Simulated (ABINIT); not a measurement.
**LuSe in ABINIT: the effect of potentials**

The system is LuSe.

```
CELL_PARAMETERS angstrom
0.00000 2.78800 2.78800
2.78800 0.00000 2.78800
2.78800 2.78800 0.00000
ATOMIC_POSITIONS crystal
Lu 0.00000 0.00000 0.00000
Se 0.50000 0.50000 0.50000
```

Alike in all runs:

* Program: ABINIT 10.8.3 (patched build)
* Task: equation of state
* Functional: PBE
* k mesh: 6 × 6 × 6
* Occupations: fermi-dirac, width 0.05 eV
* Spin: no spin polarisation

```csv
potentials,cutoff,V0 of scaled cells (Å³/atom),B0 (GPa)
PseudoDojo NC SR PBE v0.4.1 standard,1442 eV,22.40,80
PseudoDojo NC SR PBE v0.5 standard,1361 eV,22.40,80
PseudoDojo NC SR PBE v0.4 lanthanides 3+,1170 eV,?,?
JTH PAW PBE v2.0,626 eV,22.65,79
"unnamed-code PAW PBE default generated set, frozen core",419 eV,22.43,81
```

**Question.** What does the run with potentials PseudoDojo NC SR PBE v0.4 lanthanides 3+ give?

**Answer.** V0 of scaled cells 22.21 Å³/atom; B0 84 GPa.

Caveats: pressures at fixed basis lie under the slope of the energies; the atomic spheres overlap (some runs).

Cost: 5 timed runs behind this (PBE equation of state; inputs of 2 atoms) needed 4.3 to 14 min of wall time each (median 9.1 min), on one thread of Intel Xeon Platinum 8375C (Ice Lake). Launch command: `abinit run.abi > log 2>&1`. The hosts were shared with other jobs.
